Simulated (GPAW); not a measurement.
A calculation with GPAW 26.7.0 of LiO (cli, Cartesian positions):

The input LiO.xyz:

```xyz
2
Lattice="2.6716060000 0.0000000000 0.0000000000 0.0000000000 2.6716060000 0.0000000000 0.0000000000 0.0000000000 2.1318820000" Properties=species:S:1:pos:R:3 pbc="T T T"
O      1.3358030000      1.3358030000      1.0659410000
Li     0.0000000000      0.0000000000      0.0000000000
```

Potentials or basis: GPAW PAW data sets (gpaw-data 1.2.1), pw.

The run is started by

```bash
$ OMP_NUM_THREADS=1 gpaw run LiO.xyz -p 'mode=PW(800),xc=PBE,kpts={size:(10,10,12),gamma:True},occupations={name:fermi-dirac,width:0.05},nbands=11,convergence={density:1e-05,energy:1e-05},maxiter=150,txt=gpaw.txt' --properties efs -w gs.gpw
```

The cell comes from a database or a generator and needn't be the stable form of this composition.

Q: Write the same calculation in another form: ASE script, structure typed inline.

A: As run:

run.py

```python
from ase import Atoms
from ase.dft.bandgap import bandgap
from ase.io import write
from ase.units import Bohr, GPa
from gpaw import GPAW, PW
from gpaw.elf import elf_from_dft_calculation

atoms = Atoms(['O', 'Li'],
              cell=[[2.671606, 0.0, 0.0],
                    [0.0, 2.671606, 0.0],
                    [0.0, 0.0, 2.131882]],
              scaled_positions=[[0.5, 0.5, 0.5],
                                [0.0, 0.0, 0.0]],
              pbc=True)

calc = GPAW(mode=PW(800),
            xc='PBE',
            kpts={'size': (10, 10, 12), 'gamma': True},
            occupations={'name': 'fermi-dirac', 'width': 0.05},
            nbands=11,
            convergence={'density': 1e-05, 'energy': 1e-05},
            maxiter=150,
            txt='gpaw.txt')
atoms.calc = calc
energy = atoms.get_potential_energy()
forces = atoms.get_forces()
stress = atoms.get_stress()
calc.write('gs.gpw')
write('result.traj', atoms)
print(f'Energy: {energy:.6f} eV')
print('Forces (eV/A):')
print(forces.round(4))
print('Stress (GPa):', (stress / GPa).round(3))
print('Fermi level:', round(calc.get_fermi_level(), 4), 'eV')
print(f'Gap: {bandgap(calc)[0]:.4f} eV, direct: {bandgap(calc, direct=True)[0]:.4f} eV')

# fields on the real-space grid
write('density.cube', atoms, data=calc.get_pseudo_density() * Bohr**3)
write('potential.cube', atoms, data=calc.get_electrostatic_potential())
write('elf.cube', atoms, data=elf_from_dft_calculation(calc).data)
```

Potentials or basis: GPAW PAW data sets (gpaw-data 1.2.1), pw.

Run with:

```console
$ OMP_NUM_THREADS=1 python run.py
```

Both were run:

|  | cli, Cartesian positions | ASE script, structure typed inline |
| --- | --- | --- |
| Pressure | 0.0 GPa | 0.0 GPa |
| Band gap on the k mesh | none (metal or under the smearing width) | none (metal or under the smearing width) |

Keys that steer only the numerical path or the files written may differ.

Caveat: an odd number of electrons without spin polarisation forces a metal; a magnetic or distorted state may lie lower.

Of two timed runs behind this (PBE single point; inputs of 2 atoms), the shorter needed 22 s of wall time and the longer 23 s, on one thread of Arm Neoverse V1. The hosts were shared with other jobs.
